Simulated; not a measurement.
## A vibration from a frozen displacement in In2O3

Method: DFT LDA, scalar-relativistic, plane waves, PAW. Cutoff 420 eV, Γ-centred 6×6×6 k-points, Gaussian smearing of 0.05 eV. No spin polarisation. Energies are free energies at this smearing, counted from the undisturbed cell; pressure is positive in compression.

The undisturbed cell (relaxed at this level; this form isn't the usual structure):

```
In O
1.0
     2.73089    1.57668    4.79072
    -2.73089    1.57668    4.79072
     0.00000   -3.15336    4.79072
In O
4 6
Direct
  0.35768 0.35768 0.35768
  0.14232 0.14232 0.14232
  0.64232 0.64232 0.64232
  0.85768 0.85768 0.85768
  0.54553 0.95447 0.25000
  0.25000 0.54553 0.95447
  0.95447 0.25000 0.54553
  0.45447 0.04553 0.75000
  0.75000 0.45447 0.04553
  0.04553 0.75000 0.45447
```

Every O atom is moved by x along the Cartesian unit vector (-0.866, 0.500, 0.000); the cell and all other atoms stay fixed. The cell's volume is 123.77 Å³; the moved atoms weigh 95.994 u together and the others 459.272 u. Some rows repeat others by symmetry and weren't run.

```
  x (Å)  ΔE (meV/cell) total force on the moved atoms along the move (eV/Å) pressure (GPa)
-0.5000        6664.03                                               30.9372         28.6525
-0.4375        4904.53                                               25.4555         21.6070
-0.3750        3470.80                                               20.5150         15.6455
-0.3125        2328.94                                               16.1122         10.7218
-0.2500        1446.35                                               12.2095          6.7824
-0.1875         793.66                                                8.7424          3.7772
-0.1250         346.28                                                5.6238          1.6637
-0.0625          85.58                                                2.7492          0.4097
 0.0000           0.00                                                0.0000         -0.0058
 0.0625          85.58                                               -2.7492          0.4097
 0.1250         346.28                                               -5.6238          1.6637
 0.1875         793.66                                               -8.7424          3.7772
 0.2500        1446.35                                              -12.2095          6.7824
 0.3125        2328.94                                              -16.1122         10.7218
 0.3750        3470.80                                              -20.5150         15.6455
 0.4375        4904.53                                              -25.4555         21.6070
 0.5000        6664.03                                              -30.9372         28.6525
```

Q: What frequency belongs to this motion?

A: The force constant is k = −dF/dx = 43.988 eV/Å², from the parabola through x = -0.0625, 0 and 0.0625. In every cell the moved atoms swing against the rest, so the mass is μ = m₁m₂/(m₁ + m₂) = 79.399 u, and ν̃ = 521.5 cm⁻¹ × √(|k|/μ) = 388 cm⁻¹. The pattern needn't be a normal mode: ν̃² is then a weighted mean of the squared nonzero frequencies at the zone centre of this cell, taken without macroscopic field, so it lies between the lowest and the highest of them.

Q: How far does the harmonic law reach?

A: At x = -0.500 Å, kx²/2 = 5498.44 meV against the computed 6664.03 meV (+21.2 %): the well stiffens in this direction at large amplitude.

Q: The pressure changes with x². What does that say about the frequency under compression?

A: With E = k(V)x²/2, k ∝ V^(−2γ) and x scaling with the cell as V^(1/3), P − P0 = −∂E/∂V = (2γ − 2/3) ΔE/V. At x = 0.1250 Å, V(P − P0) = 123.77 × 1.66953 / 160.2 eV = 1289.69 meV and ΔE = 346.28 meV, so γ = 1/3 + V(P − P0)/(2ΔE) = 2.20. This is the Grüneisen parameter of the motion under uniform scaling of the cell: shrinking the cell evenly by 1 % in volume raises the frequency by about 2.20 %.

The rigid shift of the oxygen sublattice against indium meets a single well with a restoring force that grows faster than linearly, so the cell shows no polar instability along this path. This fits In³⁺, whose empty 5s shell provides no lone pair to favour an off-centre position. The shift shortens some In–O contacts and lengthens others. Inversion symmetry cancels the odd terms in the energy, while the steep overlap repulsion of the shortened contacts probably supplies most of the stiffening and the outward push on the cell.

The Grüneisen parameter of 2.20 has a related origin. In a polar transverse vibration, short-range repulsion is partly offset by long-range Coulomb forces, and compression strengthens the repulsion faster, so the net force constant rises strongly. Because the motion is perpendicular to the trigonal axis, it samples only the infrared-active E_u vibrations. Polar motion along the axis belongs to A₂u, and its stiffness can't be inferred from these data.

Cost: 9 of the runs behind this (LDA single point; inputs of 10 atoms) needed 27 to 41 s of wall time each (median 41 s), on 2 threads of Intel Xeon at 2.5 GHz (Skylake/Cascade Lake). Launch command: `dft run input.yaml --threads 2 --pin off --max-ram 5120MiB --backend cpu --events-out ev --progress --plain --runs-dir out`. The hosts were shared, so the times are rough. The program was a development build.
